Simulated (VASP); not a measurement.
Crystal: SiTe2.

```
Te Si
1.0
     3.80047    0.00000    0.00000
    -1.90024    3.29130    0.00000
     0.00000    0.00000    7.07909
Te Si
2 1
Direct
  0.66667 0.33333 0.22659
  0.33333 0.66667 0.77341
  0.00000 0.00000 0.00000
```

The cell comes from a database or a generator and needn't be the stable form of this composition.

| Item | Value |
| --- | --- |
| Program | VASP 6.6.1 |
| Task | relaxation of cell and atoms |
| Functional | LDA |
| Potentials or basis | VASP PAW LDA potentials, release 64 (Te, Si) |
| Cutoff | 600 eV |
| k mesh | 8 × 8 × 4 |
| Occupations | fermi-dirac, width 0.05 eV |
| Spin | no spin polarisation |

At the start: pressure -2.4 GPa; volume 29.52 Å³/atom.

Question: Where does the relaxation end?

Answer: Over 14 steps the energy falls by 23.0 meV/atom and the volume is 26.06 Å³/atom (-11.7 %); space group P-3m1 (No. 164, to 0.05 Å).

The path:
```csv
step,energy change (eV),largest force (eV/Å),pressure (GPa),volume (Å³)
1,0.0000,0.0345,-2.41,88.55
2,-0.0317,0.4147,1.38,82.97
3,-0.0377,0.3005,0.20,84.48
4,-0.0437,0.0980,-0.08,84.31
5,-0.0438,0.0748,-0.11,84.29
6,-0.0459,0.0718,-0.14,84.02
7,-0.0517,0.0641,-0.18,83.20
8,-0.0611,0.0548,-0.20,81.56
9,-0.0655,0.1183,0.17,78.25
10,-0.0664,0.0958,0.05,79.08
11,-0.0685,0.0131,-0.19,78.66
12,-0.0686,0.0213,-0.26,78.53
13,-0.0686,0.0046,0.23,77.75
14,-0.0689,0.0128,-0.03,78.17
```

Final structure:
```
CELL_PARAMETERS angstrom
3.71598 0.00000 0.00000
-1.85799 3.21814 0.00000
0.00000 0.00000 6.53648
ATOMIC_POSITIONS crystal
Te 0.66667 0.33333 0.24988
Te 0.33333 0.66667 0.75012
Si 0.00000 0.00000 0.00000
```

Cost: the LDA cell relaxation behind this (3 atoms in its input) took 3.7 min (wall time) on one MPI rank of Intel Xeon Platinum 8488C (Sapphire Rapids). Command: `mpirun -np 1 vasp_std > vasp.out`. The host was shared, so the time is rough.
